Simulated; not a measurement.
**BiClO as a host for Ca**

These are results of DFT PBE+D3(BJ), scalar-relativistic, plane waves, PAW, not measurements.

Plane waves to 420 eV, a k mesh through Γ of 6×6×4 on the computed 6-atom cell and Gaussian smearing (0.02 eV); no spin polarisation for the host; each changed cell takes a mesh and smearing chosen by its own gap and starts from the host's moments or customary ones, or runs without spin. Cells and atoms are relaxed to the nearest stationary point that keeps the symmetry of their start (forces under 0.02 to 0.04 eV/Å, stress under 0.1 to 0.2 GPa); energies are at zero smearing, without zero-point or thermal terms.

Relaxed host (gap on the mesh 2.68 eV):

```xyz
6
Lattice="3.9051 0.0000 0.0000 0.0000 3.9051 0.0000 0.0000 0.0000 7.3507" Properties=species:S:1:pos:R:3 pbc="T T T"
Bi    1.9526    0.0000    2.4050
Bi    0.0000    1.9526    4.9457
Cl    0.0000    1.9526    1.0766
Cl    1.9526    0.0000    6.2741
O     0.0000    0.0000    3.6754
O     1.9526    1.9526    3.6754
```

Cases: (1) 1 Ca in a 2×1×1 repeat of the cell, at (0.000 0.000 0.000) in fractions of that repeat, 2.23 Å from the nearest atom of the relaxed host.

Task: Give the energy per Ca taken from Ca metal (negative: uptake is favourable), the mean voltage, the swelling and the final surroundings.

Result:
```csv
case,formula,energy per Ca (eV),mean voltage (V),ΔV (%),principal strains (%),nearest host atoms of the first Ca,gap (eV)
1,CaBi4Cl4O4,-0.72,0.36,+31.6,+18.2 +6.1 +4.9,4 (Cl) from 2.59 Å,0
```

Each ion keeps what symmetry its start has, so a lower place off a symmetric site can be missed, above all for H.

Voltages count 2 electrons per Ca and hold for the ions inside the host, not for its break-up into other phases.

Relaxed structure of case 1:

```
Bi Cl O Ca
1.0
     8.28383    0.00000    0.00000
     0.00000    4.09754    0.00000
     0.00000    0.00000    8.69066
Bi Cl O Ca
4 4 4 1
Direct
  0.26917 0.00000 0.29035
  0.73083 0.00000 0.29035
  0.00000 0.50000 0.52265
  0.50000 0.50000 0.56904
  0.00000 0.50000 0.07398
  0.50000 0.50000 0.12517
  0.27985 0.00000 0.73920
  0.72015 0.00000 0.73920
  0.50000 0.00000 0.43104
  0.00000 0.00000 0.40512
  0.27065 0.50000 0.42345
  0.72935 0.50000 0.42345
  0.00000 0.00000 0.87216
```

Spin-orbit coupling is left out. In CaBi4Cl4O4 a bond of the host changes by more than 0.6 Å or the volume by a third: the framework has rearranged or swollen or shrunk strongly, and the figure may no longer describe a topotactic step.

Cost: 2 runs of about 7.5 core-minutes in all, on Intel Xeon Platinum 8488C (Sapphire Rapids) (shared hosts).